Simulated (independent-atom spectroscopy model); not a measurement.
Data sheet for Rb₂SbCl₆ from an independent-atom model

Density 3.22 g/cm³ (from a cell in the Crystallography Open Database); formula mass 505 g/mol; mass fractions Rb 33.8 %, Sb 24.1 %, Cl 42.1 %.

**Photoelectron survey.** Simulated without chemical shifts from Dirac-Slater cross sections, dipole angular factors and TPP-2M paths; analyser transmission is flat. The TPP-2M gap parameter is set to 0, which shortens the paths if the solid is an insulator. Listed are full shells bound by more than 14 eV, with kinetic energy above 150 eV and area above 1 % of the strongest (a doublet is listed only if both partners pass the cuts on binding and kinetic energy, and then whole if its stronger partner passes 1 %); Auger lines and the 2s levels of N, O and F are left out, and shallow levels are bands in real solids.

Conditions: photon energy 1253.6 eV, 45° between source and analyser.

| binding energy (eV) | assignment | relative intensity |
| --- | --- | --- |
| 15.3 | Rb 4p3/2 | 6.4 |
| 16.3 | Rb 4p1/2 | 3.3 |
| 18.0 | Cl 3s | 8.1 |
| 30.5 | Rb 4s | 3.5 |
| 32.1 | Sb 4d5/2 | 16.1 |
| 33.3 | Sb 4d3/2 | 11.1 |
| 95.6 | Sb 4p | 20.0 |
| 112.0 | Rb 3d5/2 | 47.0 |
| 113.0 | Rb 3d3/2 | 32.1 |
| 153.2 | Sb 4s | 5.3 |
| 200.0 | Cl 2p3/2 | 76.7 |
| 202.0 | Cl 2p1/2 | 39.2 |
| 239.1 | Rb 3p3/2 | 53.6 |
| 248.7 | Rb 3p1/2 | 27.4 |
| 270.0 | Cl 2s | 62.8 |
| 326.7 | Rb 3s | 19.9 |
| 528.2 | Sb 3d5/2 | 100.0 |
| 537.5 | Sb 3d3/2 | 68.3 |
| 766.4 | Sb 3p3/2 | 36.2 |
| 812.7 | Sb 3p1/2 | 16.0 |
| 940.0 | Sb 3s | 8.2 |

**X-ray optical constants.** With n = 1 − δ + iβ, δ and β are computed by summing Henke factors over the formula unit; they are rough near edges. The attenuation length counts photoabsorption alone, and no critical angle is given where β exceeds 0.3 δ.

```
hν (eV)          δ          β  attenuation length (μm)  critical angle (°)
   65.5  3.246e-02  1.682e-02                   0.0896                   –
    701  1.001e-03  3.895e-04                    0.361                   –
 1253.6  3.368e-04  6.443e-05                     1.22                1.49
   1480  2.389e-04  3.661e-05                     1.82                1.25
   2110  1.175e-04  2.509e-05                     1.86               0.878
 2293.2  1.018e-04  1.890e-05                     2.28               0.818
 9251.7  7.036e-06  3.155e-07                     33.8               0.215
12398.4  3.881e-06  1.043e-07                     76.3               0.160
17479.3  1.951e-06  7.252e-08                     77.8               0.113
22162.9  1.220e-06  3.007e-08                      148              0.0895
```

The total electron density is 0.871 per Å³.

**Photon attenuation.** Calculated by the mixture rule from the Elam, Ravel and Sieber tables (narrow beam).

```
hν (keV)  μ/ρ (cm²/g)  half-value layer (mm)  photo (%)  coherent (%)  incoherent (%)
   8.048        142.1                 0.0152       98.5           1.4             0.0
    23.5        18.76                  0.115       96.4           3.0             0.6
      30        9.653                  0.223       94.7           4.1             1.3
      40        8.432                  0.255       95.5           3.0             1.5
   59.54        2.907                  0.740       91.0           4.6             4.4
      74        1.642                   1.31       86.6           5.6             7.8
   140.5       0.3668                   5.87       60.2           8.0            31.8
     200       0.2010                   10.7       39.3           7.6            53.2
     255       0.1482                   14.5       26.5           6.5            67.0
     356       0.1091                   19.7       14.2           4.6            81.2
```

**Core-loss edges.** Simulated for a thin specimen: atoms × partial cross section (first Born approximation, Dirac-Hartree-Slater continuum), single scattering, no white lines or giant resonances. Listed are K, p, d and f edges from 35 to 3200 eV; where a pair is split by more than 0.35 of the window only the lower edge is given, and overlap of windows is ignored.

Conditions: 100 keV beam, collection semi-angle 20 mrad, window 200 eV.

```csv
edge (eV),assignment,relative intensity,cross section (b)
96,"Sb N2,3",9.0,37100
112,"Rb M4,5",81.9,169000
200,"Cl L2,3",100.0,68500
239,"Rb M2,3",7.6,15600
528,"Sb M4,5",5.9,24200
766,"Sb M2,3",0.54,2240
1804,"Rb L2,3",0.27,551
2822,Cl K,0.061,41.8
```
